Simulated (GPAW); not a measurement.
# LuBi (Fm-3m) in GPAW: convergence with plane-wave cutoff (eV)

Aim: find how far plane-wave cutoff (eV) must go before the results for LuBi settle, at LDA. This setting moves, with any that are tied to it; all else stays.

All numbers are computed with GPAW 26.7.0; they aren't measurements. Logs are shortened: lines on timing, memory, paths and dates and some standing lists are left out, and cuts for length are marked. The log counts tension as positive stress, the text compression.

### Step 1. The structure

Symmetry: Fm-3m, No. 225, cubic system. The conventional cell has a = 6.204 Å, b = 6.204 Å, c = 6.204 Å, α = 90.00°, β = 90.00°, γ = 90.00°. Bi (site symmetry m-3m) has 6 Lu at 3.10 Å as nearest neighbours. Lu (site symmetry m-3m) is surrounded by 6 Bi at 3.10 Å.

The cell comes from a database or a generator and needn't be the stable form of this composition.

### Step 2. With plane-wave cutoff (eV) 300

run.py reads:

```python
from ase import Atoms
from ase.dft.bandgap import bandgap
from ase.io import write
from ase.units import GPa
from gpaw import GPAW, PW

atoms = Atoms(['Bi', 'Lu'],
              cell=[[0.0, 3.1019669897, 3.1019669897],
                    [3.1019669897, 0.0, 3.1019669897],
                    [3.1019669897, 3.1019669897, 0.0]],
              scaled_positions=[[0.0, 0.0, 0.0],
                                [0.5, 0.5, 0.5]],
              pbc=True)

calc = GPAW(mode=PW(300),
            xc='LDA',
            kpts={'size': (6, 6, 6), 'gamma': True},
            occupations={'name': 'fermi-dirac', 'width': 0.05},
            nbands=35,
            convergence={'density': 1e-05, 'energy': 1e-05},
            maxiter=100,
            txt='gpaw.txt')
atoms.calc = calc
energy = atoms.get_potential_energy()
forces = atoms.get_forces()
stress = atoms.get_stress()
calc.write('gs.gpw')
write('result.traj', atoms)
print(f'Energy: {energy:.6f} eV')
print('Forces (eV/A):')
print(forces.round(4))
print('Stress (GPa):', (stress / GPa).round(3))
print('Fermi level:', round(calc.get_fermi_level(), 4), 'eV')
print(f'Gap: {bandgap(calc)[0]:.4f} eV, direct: {bandgap(calc, direct=True)[0]:.4f} eV')
```

Potentials or basis: the program's PAW data sets (release 1.2.1) made for this functional, pw.

On the command line:

```sh
$ OMP_NUM_THREADS=1 python run.py
```

Wall time 9.8 s (1 thread of Arm Neoverse V2, shared host); peak memory 0.15 GiB.

Results:

```yaml
Free_energy: -10.6462 eV
Pressure: -10.7 GPa
Band_gap_on_the_k_mesh: none (metal or under the smearing width)
```

### Step 3. With plane-wave cutoff (eV) 350

Edit run.py of step 2 so:

```diff
@@ -14,3 +14,3 @@
 
-calc = GPAW(mode=PW(300),
+calc = GPAW(mode=PW(350),
             xc='LDA',
```

Potentials or basis: the program's PAW data sets (release 1.2.1) made for this functional, pw.

On the command line:

```sh
$ OMP_NUM_THREADS=1 python run.py
```

Run time: 9.5 s. Hardware: 1 thread of Arm Neoverse V2, shared host; peak memory 0.16 GiB.

What came out:

| Property | Result |
| --- | --- |
| Free energy | -11.1156 eV |
| Pressure | -8.3 GPa |
| Band gap on the k mesh | none (metal or under the smearing width) |

### Step 4. With plane-wave cutoff (eV) 400

Edit run.py of step 3 so:

```diff
@@ -14,3 +14,3 @@
 
-calc = GPAW(mode=PW(350),
+calc = GPAW(mode=PW(400),
             xc='LDA',
```

On the command line:

```sh
$ OMP_NUM_THREADS=1 python run.py
```

It took 14 s on 1 thread of Arm Neoverse V2, shared host; peak memory 0.16 GiB.

Results:

```yaml
Free_energy: -11.3751 eV
Pressure: -6.6 GPa
Band_gap_on_the_k_mesh: none (metal or under the smearing width)
```

### Step 5. With plane-wave cutoff (eV) 500

Edit run.py of step 4 so:

```diff
@@ -14,3 +14,3 @@
 
-calc = GPAW(mode=PW(400),
+calc = GPAW(mode=PW(500),
             xc='LDA',
```

On the command line:

```sh
$ OMP_NUM_THREADS=1 python run.py
```

It took 17 s on 1 thread of Arm Neoverse V2, shared host; peak memory 0.18 GiB.

Results:

```
Free energy            : -11.5586 eV
Pressure               : -4.3 GPa
Band gap on the k mesh : none (metal or under the smearing width)
```

### Step 6. With plane-wave cutoff (eV) 600

Edit run.py of step 5 so:

```diff
@@ -14,3 +14,3 @@
 
-calc = GPAW(mode=PW(500),
+calc = GPAW(mode=PW(600),
             xc='LDA',
```

Potentials or basis: the program's PAW data sets (release 1.2.1) made for this functional, pw.

On the command line:

```sh
$ OMP_NUM_THREADS=1 python run.py
```

Wall time 19 s (1 thread of Arm Neoverse V2, shared host); peak memory 0.19 GiB.

The run converged. Its results:

```yaml
Free_energy: -11.5742 eV
Pressure: -4.0 GPa
Band_gap_on_the_k_mesh: none (metal or under the smearing width)
```

### Step 7. With plane-wave cutoff (eV) 700

Edit run.py of step 6 so:

```diff
@@ -14,3 +14,3 @@
 
-calc = GPAW(mode=PW(600),
+calc = GPAW(mode=PW(700),
             xc='LDA',
```

On the command line:

```sh
$ OMP_NUM_THREADS=1 python run.py
```

Wall time 24 s (1 thread of Arm Neoverse V2, shared host); peak memory 0.21 GiB.

Results (log left out):

* Free energy: -11.5940 eV
* Pressure: -4.1 GPa
* Band gap on the k mesh: none (metal or under the smearing width)

### Step 8. With plane-wave cutoff (eV) 800

Edit run.py of step 7 so:

```diff
@@ -14,3 +14,3 @@
 
-calc = GPAW(mode=PW(700),
+calc = GPAW(mode=PW(800),
             xc='LDA',
```

On the command line:

```sh
$ OMP_NUM_THREADS=1 python run.py
```

Run time: 32 s. Hardware: 1 thread of Arm Neoverse V2, shared host; peak memory 0.24 GiB.

Results (log left out):

| Item | Value |
| --- | --- |
| Free energy | -11.6062 eV |
| Pressure | -3.9 GPa |
| Band gap on the k mesh | none (metal or under the smearing width) |

### Step 9. With plane-wave cutoff (eV) 1000

Edit run.py of step 8 so:

```diff
@@ -14,3 +14,3 @@
 
-calc = GPAW(mode=PW(800),
+calc = GPAW(mode=PW(1000),
             xc='LDA',
```

Potentials or basis: the program's PAW data sets (release 1.2.1) made for this functional, pw.

On the command line:

```sh
$ OMP_NUM_THREADS=1 python run.py
```

Run time: 31 s. Hardware: 1 thread of Arm Neoverse V2, shared host; peak memory 0.27 GiB.

Results (log left out):

```yaml
Free_energy: -11.6103 eV
Pressure: -4.0 GPa
Band_gap_on_the_k_mesh: none (metal or under the smearing width)
```

### Step 10. With plane-wave cutoff (eV) 1200

Edit run.py of step 9 so:

```diff
@@ -14,3 +14,3 @@
 
-calc = GPAW(mode=PW(1000),
+calc = GPAW(mode=PW(1200),
             xc='LDA',
```

Potentials or basis: the program's PAW data sets (release 1.2.1) made for this functional, pw.

On the command line:

```sh
$ OMP_NUM_THREADS=1 python run.py
```

gpaw.txt:

```text
__  _  _
 | _ |_)|_||  |
 |__||  | ||/\| - 26.7.0

Input parameters:
  mode=PW(ecut=1200.0),
  convergence={'density': 1e-05, 'energy': 1e-05},
  kpts=MonkhorstPack(size=(6, 6, 6), gamma=True),
  maxiter=100,
  nbands=35,
  occupations=Occupations(name='fermi-dirac', width=0.05),
  xc=XC(name='LDA')

Diagonalizing LCAO Hamiltonian
Converting LCAO to pw mode

                Lu

       Bi

Atoms  # Å, Bohr magnetons
|   | symbol |        x |        y |        z |    initial magnetic moments |
|---|--------|----------|----------|----------|-----------------------------|
| 0 |     Bi | 0.000000 | 0.000000 | 0.000000 | ( 0.0000,  0.0000,  0.0000) |
| 1 |     Lu | 3.101967 | 3.101967 | 3.101967 | ( 0.0000,  0.0000,  0.0000) |

Unit cell  # Å
| periodic |        x |        y |        z |  lengths |    angles |
|----------|----------|----------|----------|----------|-----------|
|      yes | 0.000000 | 3.101967 | 3.101967 | 4.386844 | 60.000000 |
|      yes | 3.101967 | 0.000000 | 3.101967 | 4.386844 | 60.000000 |
|      yes | 3.101967 | 3.101967 | 0.000000 | 4.386844 | 60.000000 |

Number of symmetries: 48
Symmetry operations  # r_c * U_cc + t_c -> r_c
|    | kind |            matrix            |
|----|------|------------------------------|
|  0 |  σ   |  1, 0, 0,  1, 0,-1,  1,-1, 0 |
|  1 |  C2  |  1, 0, 0,  1,-1, 0,  1, 0,-1 |
|  2 |  E   |  1, 0, 0,  0, 1, 0,  0, 0, 1 |
|  3 |  σ   |  1, 0, 0,  0, 0, 1,  0, 1, 0 |
|  4 |  C4  |  1, 0,-1,  1, 0, 0,  1,-1, 0 |
|  5 |  S6  |  1, 0,-1,  1,-1, 0,  1, 0, 0 |
|  6 |  σ   |  1, 0,-1,  0, 1,-1,  0, 0,-1 |
|  7 |  C3  |  1, 0,-1,  0, 0,-1,  0, 1,-1 |
|  8 |  S6  |  1,-1, 0,  1, 0, 0,  1, 0,-1 |
|  9 |  C4  |  1,-1, 0,  1, 0,-1,  1, 0, 0 |
| 10 |  C3  |  1,-1, 0,  0,-1, 1,  0,-1, 0 |
| 11 |  σ   |  1,-1, 0,  0,-1, 0,  0,-1, 1 |
| 12 |  σ   |  0, 1, 0,  1, 0, 0,  0, 0, 1 |
| 13 |  C4  |  0, 1, 0,  0, 1,-1, -1, 1, 0 |
| 14 |  C3  |  0, 1, 0,  0, 0, 1,  1, 0, 0 |
| 15 |  S6  |  0, 1, 0, -1, 1, 0,  0, 1,-1 |
| 16 |  C2  |  0, 1,-1,  1, 0,-1,  0, 0,-1 |
| 17 |  σ   |  0, 1,-1,  0, 1, 0, -1, 1, 0 |
| 18 |  S4  |  0, 1,-1,  0, 0,-1,  1, 0,-1 |
| 19 |  C4  |  0, 1,-1, -1, 1, 0,  0, 1, 0 |
| 20 |  C3  |  0, 0, 1,  1, 0, 0,  0, 1, 0 |
| 21 |  σ   |  0, 0, 1,  0, 1, 0,  1, 0, 0 |
| 22 |  S6  |  0, 0, 1,  0,-1, 1, -1, 0, 1 |
| 23 |  C4  |  0, 0, 1, -1, 0, 1,  0,-1, 1 |
| 24 |  S4  |  0, 0,-1,  1, 0,-1,  0, 1,-1 |
| 25 |  C3  |  0, 0,-1,  0, 1,-1,  1, 0,-1 |
| 26 |  C2  |  0, 0,-1,  0,-1, 0, -1, 0, 0 |
| 27 |  S6  |  0, 0,-1, -1, 0, 0,  0,-1, 0 |
| 28 |  S4  |  0,-1, 1,  1,-1, 0,  0,-1, 0 |
| 29 |  C4  |  0,-1, 1,  0, 0, 1, -1, 0, 1 |
| 30 |  C2  |  0,-1, 1,  0,-1, 0,  1,-1, 0 |
| 31 |  σ   |  0,-1, 1, -1, 0, 1,  0, 0, 1 |
| 32 |  C3  |  0,-1, 0,  1,-1, 0,  0,-1, 1 |
| 33 |  S6  |  0,-1, 0,  0, 0,-1, -1, 0, 0 |
| 34 |  S4  |  0,-1, 0,  0,-1, 1,  1,-1, 0 |
| 35 |  C2  |  0,-1, 0, -1, 0, 0,  0, 0,-1 |
| 36 |  C2  | -1, 1, 0,  0, 1, 0,  0, 1,-1 |
| 37 |  S6  | -1, 1, 0,  0, 1,-1,  0, 1, 0 |
| 38 |  S4  | -1, 1, 0, -1, 0, 1, -1, 0, 0 |
| 39 |  C3  | -1, 1, 0, -1, 0, 0, -1, 0, 1 |
| 40 |  S6  | -1, 0, 1,  0, 0, 1,  0,-1, 1 |
| 41 |  C2  | -1, 0, 1,  0,-1, 1,  0, 0, 1 |
| 42 |  C3  | -1, 0, 1, -1, 1, 0, -1, 0, 0 |
| 43 |  S4  | -1, 0, 1, -1, 0, 0, -1, 1, 0 |
| 44 |  C2  | -1, 0, 0,  0, 0,-1,  0,-1, 0 |
| 45 |  i   | -1, 0, 0,  0,-1, 0,  0, 0,-1 |
| 46 |  σ   | -1, 0, 0, -1, 1, 0, -1, 0, 1 |
| 47 |  C2  | -1, 0, 0, -1, 0, 1, -1, 1, 0 |

BZ-sampling:
  Number of BZ points: 216
  Number of IBZ points: 16

  Monkhorst-Pack size: [6, 6, 6]
  Monkhorst-Pack shift: [0.08333333333333333, 0.08333333333333333, 0.08333333333333333]

K-points  # in reciprocal-cell coordinates
|     |                                coordinates |     weight |
|-----|--------------------------------------------|------------|
|   0 | (  0.00000000,   0.00000000,   0.00000000) | 0.00462963 |
|   1 | (  0.16666667,   0.16666667,   0.00000000) | 0.02777778 |
|   2 | (  0.16666667,   0.16666667,   0.16666667) | 0.03703704 |
|   3 | (  0.33333333,   0.16666667,   0.16666667) | 0.05555556 |
|   4 | (  0.33333333,   0.33333333,  -0.33333333) | 0.05555556 |
|   5 | (  0.33333333,   0.33333333,   0.00000000) | 0.02777778 |
|   6 | (  0.33333333,   0.33333333,   0.16666667) | 0.11111111 |
|   7 | (  0.33333333,   0.33333333,   0.33333333) | 0.03703704 |
|   8 | (  0.50000000,   0.33333333,  -0.33333333) | 0.11111111 |
|   9 | (  0.50000000,   0.33333333,  -0.16666667) | 0.05555556 |
| ... |                                            |            |
|  15 | (  0.50000000,   0.50000000,   0.50000000) | 0.01851852 |

Plane wave coefficients: 5677
Cutoff: 1200.0 eV

Spin-components: 1 (collinear spins)
Bands:           35
Projectors:      14
Spin-degeneracy: 2
Datatype:        complex128

Parallelization:
  kpt:    1
  domain: 1
  band:   1

Density:
  Valence electrons: 40.0
  Components: 1
  Grid points: [36 36 36]
  Charge: 0.0  # |e|

Potential:
  Grid points: [36 36 36]

species:
  Bi:
    name:    Bismuth
    Z:       83.0
    valence: 15
    core:    68
    charge:  0.0  # [|e|]
    compensation charges:
      type: gauss
      rc: 0.38  # [Å]
      lmax: 2
    cutoffs:
      filter: 2.23  # [Å]
      core: 2.33  # [Å]
    projectors
    | kind |    occ | energy [eV] | rcut [Å] |
    |------|--------|-------------|----------|
    |   6s |  2.000 |     -14.665 |    1.286 |
    |   6p |  3.000 |      -4.777 |    1.275 |
    |   5d | 10.000 |     -27.225 |    1.349 |
    |    s |        |      12.546 |    1.286 |
    |    p |        |      22.434 |    1.275 |
    |    d |        |      -0.013 |    1.349 |

    Using partial waves for Bi as LCAO basis

  Lu:
    name:    Lutetium
    Z:       71.0
    valence: 25
    core:    46
    charge:  0.0  # [|e|]
    compensation charges:
      type: gauss
      rc: 0.35  # [Å]
      lmax: 2
    cutoffs:
      filter: 1.17  # [Å]
      core: 1.59  # [Å]
    projectors
    | kind |    occ | energy [eV] | rcut [Å] |
    |------|--------|-------------|----------|
    |   5s |  2.000 |     -61.195 |    1.164 |
    |   6s |  2.000 |      -4.801 |    1.164 |
    |   5p |  6.000 |     -31.786 |    1.164 |
    |   6p |  0.000 |      -1.396 |    1.164 |
    |   5d |  1.000 |      -1.916 |    1.164 |
    |   4f | 14.000 |      -9.801 |    1.164 |
    |    d |        |      25.296 |    1.164 |
    |    f |        |      17.411 |    1.164 |

    Using partial waves for Lu as LCAO basis

Reference energy: -980585.506749  # eV

eigensolver:
  PPCG
  Converge bands: occupied
  niter=2

density mixing:
  MSR1-Mixer
  Pratt-step length: 0.05
  Maximum mixing coefficient: 0.75
  Old densities: 10
  SVD Regularization: 0.005
  Good broyden scale: 1.0
  Trust region scale: 1.0
  Backstep threshold: 4.0
  History deletion threshold: 6.0
  Fourier metric: weight=20.0, sigma=0.015

occupation numbers:
  Fermi-Dirac:
    width: 0.0500  # eV

poisson solver:
  ecut: 9600.0  # eV

xc functional:
  name: None

convergence criteria:
- Maximum integral of absolute [dens]ity change: 1e-05 electrons / valence electron
- Maximum [total energy] change in last 3 cyles: 1e-05 eV / valence electron
- Maximum integral of absolute [eigenst]ate change: 4e-08 eV^2 / valence electron
maximum number of iterations: 100

SCF iterations
|iter     | |      energy | eigst |  dens |
|---------|-|-------------|-------|-------|
|iter:   1| |  -11.936959 | -0.41 |       |
|iter:   2| |  -11.869189 | -2.50 | -1.46 |
|iter:   3| |  -11.610076 | -2.02 | -1.50 |
|iter:   4| |  -11.610807 | -3.07 | -2.07 |
|iter:   5| |  -11.611265 | -3.69 | -2.45 |
|iter:   6| |  -11.611914 | -4.64 | -2.87 |
|iter:   7| |  -11.611944 | -6.01 | -4.00 |
|iter:   8| |  -11.611949c| -6.89 | -4.37 |
|iter:   9| |  -11.611948c| -8.07c| -5.09c|

Converged in 9 steps
Energy contributions relative to reference atoms: (reference = -980585.506749)

Energy contributions:
  Kinetic:          13.741363
  Coulomb:         -11.811291
  Zero:             -1.443342
  External:          0.000000
  Xc:              -12.096687
  Entropy:          -0.003983
  Spinorbit:         0.000000
  ----------------------------
  Free energy:     -11.613939
  Extrapolated:    -11.611948

dipole moment: (-24.210026, -24.210026, -24.210026)  # |e|*Ang

Fermi level: 7.437
Eigenvalues  # (at kpt = [0.000, 0.000, 0.000])
| band index |      eig [eV] | occ [0-2] |
|------------|---------------|-----------|
|          0 |       -49.357 |     2.000 |
|        ... |               |           |
|          9 |        -3.993 |     2.000 |
|         10 |         1.960 |     2.000 |
|         11 |         1.960 |     2.000 |
|         12 |         1.960 |     2.000 |
|         13 |         1.961 |     2.000 |
|         14 |         1.989 |     2.000 |
[... 8 lines left out ...]
|         23 |         9.532 |     0.000 |
|         24 |         9.532 |     0.000 |
|        ... |               |           |
|         34 |        24.027 |     0.000 |

No gap
No difference between direct/indirect transitions

Forces  # eV/Ang
|        x |       y |       z |
|----------|---------|---------|
|  0.00000 | 0.00000 | 0.00000 |  # Bi   0
| -0.00000 | 0.00000 | 0.00000 |  # Lu   1

Stress tensor  # eV/Ang^3
|         x |         y |         z |
|-----------|-----------|-----------|
|  0.024274 |  0.000000 | -0.000000 |
|  0.000000 |  0.024274 | -0.000000 |
| -0.000000 | -0.000000 |  0.024274 |

# Writing to gs.gpw (mode='')
```

Run time: 51 s. Hardware: 1 thread of Arm Neoverse V2, shared host; peak memory 0.32 GiB.

Results:

- Free energy: -11.6139 eV
- Pressure: -3.9 GPa
- Band gap on the k mesh: none (metal or under the smearing width)

### Step 11. The series at a glance

```csv
plane-wave cutoff (eV),"energy less the tightest run, at zero smearing (meV/atom)",pressure (GPa),SCF cycles,CPU time (s),peak memory (GiB)
300,483.90,-10.65,9,9.8,0.15
350,249.20,-8.27,9,9.5,0.16
400,119.44,-6.62,9,14,0.16
500,27.66,-4.33,9,17,0.18
600,19.86,-4.02,9,19,0.19
700,9.99,-4.15,9,24,0.21
800,3.88,-3.95,9,32,0.24
1000,1.83,-3.95,9,31,0.27
1200,0.00,-3.89,9,51,0.32
```

Against the tightest run, the pressure stays within 0.1 GPa from 800 on. Not settled before the last step: the energy (to 1 meV/atom). The tightest run that finished is the yardstick and may itself not be fully converged.

Caveats: one-centre terms of the f shell are cut off; spin-orbit coupling is left out, which moves the levels of the heavy elements.
